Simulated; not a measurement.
# Ga (Cmce): notebook, part 2 of 2

## Step 3: Relaxation of cell and atoms, PBEsol, target pressure 20 GPa, at which the enthalpy is minimised

input.yaml reads:

```yaml
crystal:
  lattice:
    - [2.2615, -3.8305, 0.0]
    - [2.2615, 3.8305, 0.0]
    - [0.0, 0.0, 4.524]
  atoms:
    - { symbol: Ga, position: [0.3451, 0.6549, 0.419] }
    - { symbol: Ga, position: [0.1549, 0.8451, 0.919] }
    - { symbol: Ga, position: [0.6549, 0.3451, 0.581] }
    - { symbol: Ga, position: [0.8451, 0.1549, 0.081] }
hamiltonian:
  xc: pbesol
  pseudopotentials: { kind: paw }
kpoints:
  mp_grid: { grid: [7, 7, 6] }
scf:
  occupations: { method: fermi_dirac, width: 0.05 }
output:
  forces: true
  stress: true
  eigenvalues: true
relax:
  f_tol: 0.01
  max_steps: 40
  cell: { stress_tol: 0.05, p_target: 20.0 }
```

Potentials or basis: built-in PAW.

Run with:

```
$ dft run input.yaml --threads 2 --pin off --max-ram 5632MiB --backend cpu --events-out ev --progress --plain --runs-dir out
```

The program printed:

```text
Warning: RAYON_NUM_THREADS=2 ignored (pool sized by the plan → 2); use --threads N
Engine: dft, aarch64-unknown-linux-gnu
Pseudopotentials: kind: paw
Pseudopotential: Ga, paw, valence charge 13, recommended cutoff 420 eV (normal), Ga.paw
Functional definition: PBEsol
  exchange = pbesol_x
  correlation = pbesol_c
Crystal: 4 atoms, lattice volume = 78.380 Å³
[... 137 lines left out ...]
  k-point 2: bands = ["-3.4314", "-3.3824", "-3.3782", "-3.3751", "-3.3192", "-3.2936", "-3.2203", "-3.1543", "-3.1213", "-3.0639", "-2.9726", "-2.9215", "-2.9160", "-2.9034", "-2.8379", "-2.7064", "-2.6886", "-2.6766", "-2.6345", "-2.5900", "0.2816", "3.2169", "10.9891", "11.5993", "12.0551", "12.0802", "13.0396", "13.3037", "14.3975", "15.9099", "16.2326", "16.5374"]
  k-point 63: bands = ["-3.4605", "-3.4605", "-3.3549", "-3.3549", "-3.3298", "-3.3298", "-3.2358", "-3.2358", "-3.0641", "-3.0641", "-2.9203", "-2.9203", "-2.8353", "-2.8353", "-2.8126", "-2.8126", "-2.6610", "-2.6610", "-2.6238", "-2.6238", "3.3470", "3.3470", "6.2568", "6.2568", "10.5711", "10.5711", "11.4998", "11.4998", "19.8497", "19.8497", "21.4824", "21.4824"]
--- Relaxed structure (6 steps of the walk, 5 accepted, 1 SCFs on fresh bases) ---
  F+E_penalty+E_count = -14972.10402664 eV   max|allowed force component| = 1.276e-3 eV/Å   (the final SCF, on the basis selected at the relaxed cell)
  cell:  # Å, volume = 62.4377 Å³
    - [2.0696659844675906, -3.583579897860657, 2.6665922253630424e-33]
    - [2.0696659844675906, 3.583579897860657, -8.365918950797227e-33]
    - [-5.7005868020924715e-33, -6.51495634524854e-33, 4.209202500751597]
  atoms:
    - { symbol: Ga, position: [0.34541072690439045, 0.6545892730956095, 0.4168520340572263] }
    - { symbol: Ga, position: [0.1545892730956096, 0.8454107269043905, 0.9168520340572264] }
    - { symbol: Ga, position: [0.6545892730956095, 0.34541072690439045, 0.5831479659427736] }
    - { symbol: Ga, position: [0.8454107269043905, 0.1545892730956096, 0.0831479659427737] }
```

Wall time 40 s (2 threads of Arm Neoverse V1, shared host); peak memory 0.42 GiB.

What came out:

| Property | Result |
| --- | --- |
| Free energy | -14972.1040 eV |
| Relaxed volume | 15.61 Å³/atom |
| Relaxed cell | a = 4.138 Å, b = 4.138 Å, c = 4.209 Å, α = 90.00°, β = 90.00°, γ = 119.98° |
| Space group after relaxing (to 0.05 Å) | Cmce (No. 64) |
| Energy change on relaxing (the enthalpy is what falls) | +170.4 meV/atom |
| Ionic steps | 6 |
| Pressure after relaxing | 20.0 GPa |
| Band gap on the k mesh | none (metal or under the smearing width) |

Step by step:
```
step  energy change (eV)  largest force (eV/Å)  volume (Å³)
   1              0.0000                0.1247        78.38
   2              0.1765                0.1526        68.29
   3              1.0019                0.0668        60.17
   4              0.6836                0.0191        62.39
   5              0.6777                0.0014        62.44
   6              0.6814                0.0017        62.44
```

Final structure:
```yaml
crystal:
  lattice:
    - [2.06967, -3.58358, 0.00000]
    - [2.06967, 3.58358, 0.00000]
    - [0.00000, 0.00000, 4.20920]
  atoms:
    - { symbol: Ga, position: [0.34541, 0.65459, 0.41685] }
    - { symbol: Ga, position: [0.15459, 0.84541, 0.91685] }
    - { symbol: Ga, position: [0.65459, 0.34541, 0.58315] }
    - { symbol: Ga, position: [0.84541, 0.15459, 0.08315] }
```

Levels at points of the mesh, in eV from the Fermi level:
```tsv
k point	band 23	band 24	band 25	band 26	band 27	band 28	band 29	band 30
(0.00, 0.00, 0.00)	-4.38	-2.23	-1.34	-1.03	0.88	0.88	1.10	6.23
(0.00, 0.00, -0.50)	-0.17	-0.17	-0.08	-0.08	0.87	0.87	2.31	2.31
```

Caveat: the volume moved by over 15 %; the plane-wave basis is chosen anew once the cell has moved, so the energies of steps on either side of that aren't comparable; the PAW data sets come from PBE, with cores solved anew for the run's functional, which leaves a small shift of forces and pressure.

## Step 4: Relaxation of cell and atoms, PBEsol, target pressure 30 GPa, at which the enthalpy is minimised

input.yaml: that of step 3 with these lines changed.

```diff
@@ -21,2 +21,6 @@
   eigenvalues: true
+  write_density: true
+  write_potential: true
+  elf: true
+  volumetric_format: npy
 relax:
@@ -24,2 +28,2 @@
   max_steps: 40
-  cell: { stress_tol: 0.05, p_target: 20.0 }
+  cell: { stress_tol: 0.05, p_target: 30.0 }
```

Run with:

```
$ dft run input.yaml --threads 2 --pin off --max-ram 5632MiB --backend cpu --events-out ev --progress --plain --runs-dir out
```

Run time: 55 s. Hardware: 2 threads of Arm Neoverse V1, shared host; peak memory 0.43 GiB.

The run converged. Its results:

```
Free energy                                            : -14971.5473 eV
Relaxed volume                                         : 14.71 Å³/atom
Relaxed cell                                           : a = 4.067 Å, b = 4.067 Å, c = 4.122 Å, α = 90.00°, β = 90.00°, γ = 120.36°
Space group after relaxing (to 0.05 Å)                 : Cmce (No. 64)
Energy change on relaxing (the enthalpy is what falls) : +309.5 meV/atom
Ionic steps                                            : 9
Pressure after relaxing                                : 30.0 GPa
Band gap on the k mesh                                 : none (metal or under the smearing width)
```

The path:
```tsv
step	energy change (eV)	largest force (eV/Å)	volume (Å³)
1	0.0000	0.1247	78.38
2	0.1972	0.1257	67.92
3	1.2327	0.1177	58.85
4	1.2350	0.0337	58.84
5	1.2319	0.0129	58.84
6	1.2330	0.0025	58.84
7	1.2331	0.0047	58.84
8	1.2341	0.0008	58.83
9	1.2382	0.0007	58.83
```

Final structure:
```
Ga
1.0
     2.02260   -3.52875    0.00000
     2.02260    3.52875    0.00000
     0.00000    0.00000    4.12151
Ga
4
Direct
  0.34581 0.65419 0.41838
  0.15419 0.84581 0.91838
  0.65419 0.34581 0.58162
  0.84581 0.15419 0.08162
```

Levels at points of the mesh, in eV from the Fermi level:
| k point | band 22 | band 23 | band 24 | band 25 | band 26 | band 27 | band 28 | band 29 | band 30 | band 31 |
| --- | --- | --- | --- | --- | --- | --- | --- | --- | --- | --- |
| (0.00, 0.00, 0.00) | -4.69 | -4.40 | -2.38 | -1.59 | -0.85 | 0.83 | 0.87 | 1.05 | 6.47 | 6.83 |
| (0.00, 0.00, -0.50) | -11.18 | -0.20 | -0.20 | -0.16 | -0.16 | 1.08 | 1.08 | 2.43 | 2.43 | 4.11 |

Caveat: the volume moved by over 15 %; the plane-wave basis is chosen anew once the cell has moved, so the energies of steps on either side of that aren't comparable; the PAW data sets come from PBE, with cores solved anew for the run's functional, which leaves a small shift of forces and pressure.

## Step 5: The runs side by side

| cell | target pressure (GPa) | gap on the mesh (eV) | pressure (GPa) |
| --- | --- | --- | --- |
| relaxed to 10 GPa | 10 | none | 10.0 |
| relaxed to 20 GPa | 20 | none | 20.0 |
| relaxed to 30 GPa | 30 | none | 30.0 |

Alike in all rows: task relaxation of cell and atoms; level PBEsol; potentials or basis built-in PAW; no spin polarisation; k mesh 7 × 7 × 6; cutoff (eV) 420; smearing fermi-dirac 0.05 eV.

Caveats: the plane-wave basis is chosen anew once the cell has moved, so the energies of steps on either side of that aren't comparable; the PAW data sets come from PBE, with cores solved anew for the run's functional, which leaves a small shift of forces and pressure; the volume moved by over 15 % (some runs).

Total energies depend on the potentials used, so only differences within one code and one set of settings carry meaning.
